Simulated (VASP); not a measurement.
BeB2:

```
B Be
1.0
     2.92969    0.00000    0.00000
    -1.46485    2.53719    0.00000
     0.00000    0.00000    2.87733
B Be
2 1
Direct
  0.66667 0.33333 0.50000
  0.33333 0.66667 0.50000
  0.00000 0.00000 0.00000
```

The cell comes from a database or a generator and needn't be the stable form of this composition.

```yaml
Program: VASP 6.6.1
Task: single point
Functional: PBE
Potentials_or_basis: VASP PAW PBE potentials, release 64 (B, Be)
Cutoff: 900 eV
k_mesh: 16 × 16 × 14
Occupations: methfessel-paxton, width 0.1 eV
Spin: no spin polarisation
```

On this cell: pressure -0.2 GPa; largest force under 0.003 eV/Å; band gap on the k mesh none (metal or under the smearing width).

The same run follows on a disturbed copy (grid = ENCUT=900 k=16x16x14 ISMEAR=1 SIGMA=0.1 PREC=Accurate EDIFF=1e-08 LREAL=False ADDGRID=False LASPH=True; atoms moved at random, drawn with an rms of 0.1 Å):

```xyz
3
Lattice="2.9297 0.0000 0.0000 -1.4648 2.5372 0.0000 0.0000 0.0000 2.8773" Properties=species:S:1:pos:R:3 pbc="T T T"
B     1.4670    0.9042    1.4068
B     0.0637    1.7620    1.4820
Be    0.0222    0.0369    0.0219
```

Task: What changes?

Result: The energy (extrapolated to zero smearing) moves by +17.1 meV/atom; pressure 0.4 GPa; largest force 1.071 eV/Å; band gap on the k mesh none (metal or under the smearing width).

Forces in eV/Å, atoms in the order of the input:
```
B    0.870  0.010  0.591
B   -0.900 -0.077 -0.575
Be   0.030  0.067 -0.015
```

Stress tensor (GPa, compression positive):
```
 0.04 -4.23 -0.16
-4.23  0.78 -0.04
-0.16 -0.04  0.36
```

Timing: of two timed runs behind this (PBE single point; inputs of 3 atoms), the shorter took 2.5 min of wall time and the longer 17 min, on one MPI rank of AMD EPYC 7571. Launch command: `mpirun -np 1 vasp_std > vasp.out`. The hosts were shared with other jobs, which can slow a run.
